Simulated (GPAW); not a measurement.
# YSb (Fm-3m) in GPAW: a series of runs

One crystal, YSb, is run at these levels: PBE, PBE+U; tasks: single point.

Program: GPAW 26.7.0. These are calculated values, not measurements. Logs are shortened: lines on timing, memory, paths and dates and some standing lists are left out, and cuts for length are marked. The log counts tension as positive stress, the text compression.

### Step 1. Starting point

It takes space group Fm-3m (No. 225, cubic). Conventional cell: a = 6.190 Å, b = 6.190 Å, c = 6.190 Å, α = 90.00°, β = 90.00°, γ = 90.00°. Around Sb (site symmetry m-3m) lie 6 Y at 3.10 Å. Y (site symmetry m-3m) has 6 Sb at 3.10 Å as nearest neighbours.

### Step 2. Single point, PBE

run.py

```python
from ase.io import read
from gpaw import PW
from gpaw.dft import DFT

atoms = read('POSCAR')

dft = DFT(atoms,
          mode=PW(600),
          xc='PBE',
          kpts={'size': (8, 8, 8), 'gamma': True},
          occupations={'name': 'fermi-dirac', 'width': 0.05},
          nbands=24,
          convergence={'density': 1e-05, 'energy': 1e-05},
          maxiter=150,
          txt='gpaw.txt')
print(f'Energy: {dft.calculate_energy():.6f} eV')
print('Forces (eV/A):')
print(dft.calculate_forces().round(4))
print('Stress (eV/A^3):', dft.calculate_stress().round(6))
dft.write_gpw_file('gs.gpw')
```

POSCAR

```
YSb
1.0
    0.0000000000      3.0950000000      3.0950000000
    3.0950000000      0.0000000000      3.0950000000
    3.0950000000      3.0950000000      0.0000000000
Sb Y
1 1
Direct
    0.0000000000      0.0000000000      0.0000000000
    0.5000000000      0.5000000000      0.5000000000
```

Potentials or basis: GPAW PAW data sets (gpaw-data 1.2.1), pw.

Launch:

```sh
$ OMP_NUM_THREADS=1 python run.py
```

gpaw.txt:

```text
Diagonalizing LCAO Hamiltonian
Converting LCAO to pw mode

                Y

       Sb

Atoms  # Å, Bohr magnetons
|   | symbol |        x |        y |        z |    initial magnetic moments |
|---|--------|----------|----------|----------|-----------------------------|
| 0 |     Sb | 0.000000 | 0.000000 | 0.000000 | ( 0.0000,  0.0000,  0.0000) |
| 1 |      Y | 3.095000 | 3.095000 | 3.095000 | ( 0.0000,  0.0000,  0.0000) |

Unit cell  # Å
| periodic |        x |        y |        z |  lengths |    angles |
|----------|----------|----------|----------|----------|-----------|
|      yes | 0.000000 | 3.095000 | 3.095000 | 4.376991 | 60.000000 |
|      yes | 3.095000 | 0.000000 | 3.095000 | 4.376991 | 60.000000 |
|      yes | 3.095000 | 3.095000 | 0.000000 | 4.376991 | 60.000000 |

Number of symmetries: 48
Symmetry operations  # r_c * U_cc + t_c -> r_c
|    | kind |            matrix            |
|----|------|------------------------------|
|  0 |  σ   |  1, 0, 0,  1, 0,-1,  1,-1, 0 |
|  1 |  C2  |  1, 0, 0,  1,-1, 0,  1, 0,-1 |
|  2 |  E   |  1, 0, 0,  0, 1, 0,  0, 0, 1 |
|  3 |  σ   |  1, 0, 0,  0, 0, 1,  0, 1, 0 |
|  4 |  C4  |  1, 0,-1,  1, 0, 0,  1,-1, 0 |
|  5 |  S6  |  1, 0,-1,  1,-1, 0,  1, 0, 0 |
|  6 |  σ   |  1, 0,-1,  0, 1,-1,  0, 0,-1 |
|  7 |  C3  |  1, 0,-1,  0, 0,-1,  0, 1,-1 |
|  8 |  S6  |  1,-1, 0,  1, 0, 0,  1, 0,-1 |
|  9 |  C4  |  1,-1, 0,  1, 0,-1,  1, 0, 0 |
| 10 |  C3  |  1,-1, 0,  0,-1, 1,  0,-1, 0 |
| 11 |  σ   |  1,-1, 0,  0,-1, 0,  0,-1, 1 |
| 12 |  σ   |  0, 1, 0,  1, 0, 0,  0, 0, 1 |
| 13 |  C4  |  0, 1, 0,  0, 1,-1, -1, 1, 0 |
| 14 |  C3  |  0, 1, 0,  0, 0, 1,  1, 0, 0 |
| 15 |  S6  |  0, 1, 0, -1, 1, 0,  0, 1,-1 |
| 16 |  C2  |  0, 1,-1,  1, 0,-1,  0, 0,-1 |
| 17 |  σ   |  0, 1,-1,  0, 1, 0, -1, 1, 0 |
| 18 |  S4  |  0, 1,-1,  0, 0,-1,  1, 0,-1 |
| 19 |  C4  |  0, 1,-1, -1, 1, 0,  0, 1, 0 |
| 20 |  C3  |  0, 0, 1,  1, 0, 0,  0, 1, 0 |
| 21 |  σ   |  0, 0, 1,  0, 1, 0,  1, 0, 0 |
| 22 |  S6  |  0, 0, 1,  0,-1, 1, -1, 0, 1 |
| 23 |  C4  |  0, 0, 1, -1, 0, 1,  0,-1, 1 |
| 24 |  S4  |  0, 0,-1,  1, 0,-1,  0, 1,-1 |
| 25 |  C3  |  0, 0,-1,  0, 1,-1,  1, 0,-1 |
| 26 |  C2  |  0, 0,-1,  0,-1, 0, -1, 0, 0 |
| 27 |  S6  |  0, 0,-1, -1, 0, 0,  0,-1, 0 |
| 28 |  S4  |  0,-1, 1,  1,-1, 0,  0,-1, 0 |
| 29 |  C4  |  0,-1, 1,  0, 0, 1, -1, 0, 1 |
| 30 |  C2  |  0,-1, 1,  0,-1, 0,  1,-1, 0 |
| 31 |  σ   |  0,-1, 1, -1, 0, 1,  0, 0, 1 |
| 32 |  C3  |  0,-1, 0,  1,-1, 0,  0,-1, 1 |
| 33 |  S6  |  0,-1, 0,  0, 0,-1, -1, 0, 0 |
| 34 |  S4  |  0,-1, 0,  0,-1, 1,  1,-1, 0 |
| 35 |  C2  |  0,-1, 0, -1, 0, 0,  0, 0,-1 |
| 36 |  C2  | -1, 1, 0,  0, 1, 0,  0, 1,-1 |
| 37 |  S6  | -1, 1, 0,  0, 1,-1,  0, 1, 0 |
| 38 |  S4  | -1, 1, 0, -1, 0, 1, -1, 0, 0 |
| 39 |  C3  | -1, 1, 0, -1, 0, 0, -1, 0, 1 |
| 40 |  S6  | -1, 0, 1,  0, 0, 1,  0,-1, 1 |
| 41 |  C2  | -1, 0, 1,  0,-1, 1,  0, 0, 1 |
| 42 |  C3  | -1, 0, 1, -1, 1, 0, -1, 0, 0 |
| 43 |  S4  | -1, 0, 1, -1, 0, 0, -1, 1, 0 |
| 44 |  C2  | -1, 0, 0,  0, 0,-1,  0,-1, 0 |
| 45 |  i   | -1, 0, 0,  0,-1, 0,  0, 0,-1 |
| 46 |  σ   | -1, 0, 0, -1, 1, 0, -1, 0, 1 |
| 47 |  C2  | -1, 0, 0, -1, 0, 1, -1, 1, 0 |

BZ-sampling:
  Number of BZ points: 512
  Number of IBZ points: 29

  Monkhorst-Pack size: [8, 8, 8]
  Monkhorst-Pack shift: [0.0625, 0.0625, 0.0625]

K-points  # in reciprocal-cell coordinates
|     |                                coordinates |     weight |
|-----|--------------------------------------------|------------|
|   0 | (  0.00000000,   0.00000000,   0.00000000) | 0.00195312 |
|   1 | (  0.12500000,   0.12500000,   0.00000000) | 0.01171875 |
|   2 | (  0.12500000,   0.12500000,   0.12500000) | 0.01562500 |
|   3 | (  0.25000000,   0.12500000,   0.12500000) | 0.02343750 |
|   4 | (  0.25000000,   0.25000000,   0.00000000) | 0.01171875 |
|   5 | (  0.25000000,   0.25000000,   0.12500000) | 0.04687500 |
|   6 | (  0.25000000,   0.25000000,   0.25000000) | 0.01562500 |
|   7 | (  0.37500000,   0.25000000,  -0.37500000) | 0.04687500 |
|   8 | (  0.37500000,   0.25000000,   0.12500000) | 0.04687500 |
|   9 | (  0.37500000,   0.25000000,   0.25000000) | 0.04687500 |
| ... |                                            |            |
|  28 | (  0.50000000,   0.50000000,   0.50000000) | 0.00781250 |

Plane wave coefficients: 2006
Cutoff: 600.0 eV

Spin-components: 1 (collinear spins)
Bands:           24
Projectors:      12
Spin-degeneracy: 2
Datatype:        complex128

Density:
  Valence electrons: 26.0
  Components: 1
  Grid points: [25 25 25]
  Charge: 0.0  # |e|

Potential:
  Grid points: [25 25 25]

species:
  Sb:
    name:    Antimony
    Z:       51.0
    valence: 15
    core:    36
    charge:  0.0  # [|e|]
    compensation charges:
      type: gauss
      rc: 0.36  # [Å]
      lmax: 2
    cutoffs:
      filter: 2.23  # [Å]
      core: 2.23  # [Å]
    projectors
    | kind |    occ | energy [eV] | rcut [Å] |
    |------|--------|-------------|----------|
    |   5s |  2.000 |     -12.815 |    1.154 |
    |   5p |  3.000 |      -4.830 |    1.233 |
    |   4d | 10.000 |     -33.514 |    1.196 |
    |    s |        |      14.396 |    1.154 |
    |    p |        |      22.381 |    1.233 |
    |    d |        |      -6.303 |    1.196 |

    Using partial waves for Sb as LCAO basis

  Y:
    name:    Yttrium
    Z:       39.0
    valence: 11
    core:    28
    charge:  0.0  # [|e|]
    compensation charges:
      type: gauss
      rc: 0.40  # [Å]
      lmax: 2
    cutoffs:
      filter: 2.39  # [Å]
      core: 1.70  # [Å]
    projectors
    | kind |    occ | energy [eV] | rcut [Å] |
    |------|--------|-------------|----------|
    |   4s |  2.000 |     -47.973 |    1.328 |
    |   5s |  2.000 |      -4.101 |    1.328 |
    |   4p |  6.000 |     -27.921 |    1.318 |
    |   5p |  0.000 |      -1.441 |    1.318 |
    |   4d |  1.000 |      -2.517 |    1.286 |
    |    d |        |      24.695 |    1.286 |

    Using partial waves for Y as LCAO basis

Reference energy: -268372.942181  # eV

eigensolver:
  PPCG
  Converge bands: occupied
  niter=2

density mixing:
  MSR1-Mixer
  Pratt-step length: 0.05
  Maximum mixing coefficient: 0.75
  Old densities: 10
  SVD Regularization: 0.005
  Good broyden scale: 1.0
  Trust region scale: 1.0
  Backstep threshold: 4.0
  History deletion threshold: 6.0
  Fourier metric: weight=20.0, sigma=0.015

occupation numbers:
  Fermi-Dirac:
    width: 0.0500  # eV

poisson solver:
  ecut: 4800.0  # eV

xc functional:
[... 9 lines left out ...]
|iter     | |      energy | eigst |  dens |
|---------|-|-------------|-------|-------|
|iter:   1| |  -11.630356 | +0.09 |       |
|iter:   2| |  -11.596811 | -2.33 | -1.33 |
|iter:   3| |  -11.483052 | -2.22 | -1.37 |
|iter:   4| |  -11.491110 | -3.38 | -1.92 |
|iter:   5| |  -11.493319 | -3.75 | -2.28 |
|iter:   6| |  -11.493371 | -5.00 | -3.05 |
|iter:   7| |  -11.493374c| -6.12 | -3.89 |
|iter:   8| |  -11.493374c| -7.76c| -4.68 |
|iter:   9| |  -11.493374c| -7.86c| -5.24c|
SCF steps: 9
Energy contributions relative to reference atoms: (reference = -268372.942181)

Energy contributions:
  Kinetic:           1.324317
  Coulomb:          -2.071531
  Zero:              0.022985
  External:          0.000000
  Xc:              -10.767894
  Entropy:          -0.002501
  Spinorbit:         0.000000
  ----------------------------
  Free energy:     -11.494625
  Extrapolated:    -11.493374

Forces  # eV/Ang
|       x |       y |       z |
|---------|---------|---------|
| 0.00000 | 0.00000 | 0.00000 |  # Sb   0
| 0.00000 | 0.00000 | 0.00000 |  # Y    1

Stress tensor  # eV/Ang^3
|         x |         y |         z |
|-----------|-----------|-----------|
| -0.001471 |  0.000000 | -0.000000 |
|  0.000000 | -0.001471 |  0.000000 |
| -0.000000 |  0.000000 | -0.001471 |

Writing to gs.gpw (mode='')

  __  _  _
 | _ |_)|_||  |
 |__||  | ||/\| - 26.7.0

Input parameters:
  mode=PW(ecut=600.0),
  convergence={'density': 1e-05, 'energy': 1e-05},
  kpts=MonkhorstPack(size=(8, 8, 8), gamma=True),
  maxiter=150,
  nbands=24,
  occupations=Occupations(name='fermi-dirac', width=0.05),
  xc=XC(name='PBE')
# Writing to gs.gpw (mode='')
```

Run time: 22 s. Hardware: 1 thread of Arm Neoverse V1, shared host; peak memory 0.18 GiB.

What came out:

```
Free energy            : -11.4946 eV
Pressure               : 0.2 GPa
Band gap on the k mesh : none (metal or under the smearing width)
```

Levels at points of the mesh, in eV from the Fermi level:
| k point | band 11 | band 12 | band 13 | band 14 | band 15 | band 16 |
| --- | --- | --- | --- | --- | --- | --- |
| (0.00, 0.00, 0.00) | 0.73 | 0.73 | 0.73 | 1.12 | 1.12 | 1.12 |
| (0.50, 0.50, 0.00) | -2.88 | -0.73 | -0.73 | -0.40 | 2.52 | 2.93 |
| (0.50, 0.50, 0.50) | -4.16 | -1.76 | -1.76 | 2.91 | 2.91 | 3.17 |

### Step 3. Single point, PBE+U

run.py

```python
from ase import Atoms
from ase.dft.bandgap import bandgap
from ase.io import write
from ase.units import GPa
from gpaw import GPAW, PW

atoms = Atoms(['Sb', 'Y'],
              cell=[[0.0, 3.095, 3.095],
                    [3.095, 0.0, 3.095],
                    [3.095, 3.095, 0.0]],
              scaled_positions=[[0.0, 0.0, 0.0],
                                [0.5, 0.5, 0.5]],
              pbc=True)

calc = GPAW(mode=PW(400),
            xc='PBE',
            kpts={'size': (6, 6, 6), 'gamma': True},
            occupations={'name': 'fermi-dirac', 'width': 0.01},
            setups={'Y': ':d,4.5'},
            nbands=24,
            convergence={'density': 1e-05, 'energy': 1e-05},
            maxiter=150,
            txt='gpaw.txt')
atoms.calc = calc
energy = atoms.get_potential_energy()
forces = atoms.get_forces()
stress = atoms.get_stress()
calc.write('gs.gpw')
write('result.traj', atoms)
print(f'Energy: {energy:.6f} eV')
print('Forces (eV/A):')
print(forces.round(4))
print('Stress (GPa):', (stress / GPa).round(3))
print('Fermi level:', round(calc.get_fermi_level(), 4), 'eV')
print(f'Gap: {bandgap(calc)[0]:.4f} eV, direct: {bandgap(calc, direct=True)[0]:.4f} eV')
```

Potentials or basis: GPAW PAW data sets (gpaw-data 1.2.1), pw.

Launch:

```sh
$ OMP_NUM_THREADS=1 python run.py
```

Run time: 12 s. Hardware: 1 thread of Arm Neoverse V1, shared host; peak memory 0.14 GiB.

The run converged, but some of its settings lie outside the range that counts as converged, so its numbers aren't taken as properties of the crystal.

Results:

```
Free energy            : -9.4616 eV
Pressure               : 3.4 GPa
Band gap on the k mesh : none (metal or under the smearing width)
```

Caveat: the cutoff is short for stress and forces, so pressures can be off by a GPa or more; U without spin polarisation on a metal has little footing; the U is typed as a test and isn't derived for this compound.

### Step 4. For comparison

An earlier run on the cell as given: functional PBE; potentials or basis GPAW PAW data sets (gpaw-data 1.2.1); cutoff 600 eV; basis pw; k mesh 8 × 8 × 8; occupations fermi-dirac, width 0.05 eV; no spin polarisation.

* Pressure: 0.2 GPa
* Band gap on the k mesh: none (metal or under the smearing width)
